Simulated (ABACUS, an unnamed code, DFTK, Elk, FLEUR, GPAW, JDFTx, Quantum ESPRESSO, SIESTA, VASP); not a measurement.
## One calculation of Rb, 12 ways

```xyz
1
Lattice="-2.8025 2.8025 2.8025 2.8025 -2.8025 2.8025 2.8025 2.8025 -2.8025" Properties=species:S:1:pos:R:3 pbc="T T T"
Rb    0.0000    0.0000    0.0000
```

Alike in all runs: task equation of state; functional PBE; k mesh 7 × 7 × 7; occupations fermi-dirac, width 0.05 eV; no spin polarisation; no spin-orbit coupling.

```csv
program and potentials,plane-wave cutoff (eV),notes,equilibrium volume (Å³/atom),bulk modulus (GPa)
"DFTK, PseudoDojo SR PBE 0.4.1 standard (PBE)",789,-,90.87,2.8
"unnamed code, all-electron LAPW, scalar-relativistic",-,-,90.89,2.8
"unnamed code, unnamed-code PAW (earlier soft set)",420,-,90.90,2.8
"GPAW, GPAW PAW data sets (gpaw-data 1.2.1)",600,-,90.94,2.8
"ABACUS, PseudoDojo NC SR 0.4.1 PBE standard, plane waves",639,-,90.91,2.8
"VASP, PBE PAW files Rb_sv, 520 eV",520,-,90.91,2.8
"Elk, all-electron APW+lo, large basis",-,-,90.89,2.8
"FLEUR, all-electron, FLAPW",-,-,90.89,2.8
"SIESTA, files PseudoDojo sr-pbe-0.4.1-standard, DZP (energy shift 0.003 Ry; two zetas on semicore shells; d shell added on Rb)",-,atomic basis,88.03,3.5
"JDFTx, PseudoDojo-SR-PBE-0.5-standard",626,-,90.90,2.8
"JDFTx, PseudoDojo-SR-PBE-0.5-standard with smoothed tails",626,-,90.87,2.8
"Quantum ESPRESSO, SSSP 1.3 efficiency PBE",816,-,90.86,2.8
```

The equilibrium volume spans 88.03 (SIESTA, files PseudoDojo sr-pbe-0.4.1-standard, DZP (energy shift 0.003 Ry; two zetas on semicore shells; d shell added on Rb)) to 90.94 Å³/atom (GPAW, GPAW PAW data sets (gpaw-data 1.2.1)), with all-electron results at 90.89. The bulk modulus spans 2.8 (unnamed code, all-electron LAPW, scalar-relativistic) to 3.5 GPa (SIESTA, files PseudoDojo sr-pbe-0.4.1-standard, DZP (energy shift 0.003 Ry; two zetas on semicore shells; d shell added on Rb)), with all-electron results at 2.8. The bulk modulus of SIESTA, files PseudoDojo sr-pbe-0.4.1-standard, DZP (energy shift 0.003 Ry; two zetas on semicore shells; d shell added on Rb) lies far from the others; the cause wasn't traced. Rows in atomic bases carry the error of their basis and grid, which can be large. For a metal such a mesh isn't converged, which the comparison doesn't need.

The functional is the same throughout but for its coding, so the spread measures potentials, basis and numerics; runs on potential files found faulty are left out.

Time and hardware: PBE equation of state in the unnamed code (2 runs), 6.4 to 7.5 s each on one thread. Each time covers all that its run computed. The hosts were shared with other jobs. The unnamed code was a development build. Quantum ESPRESSO was version 7.5.
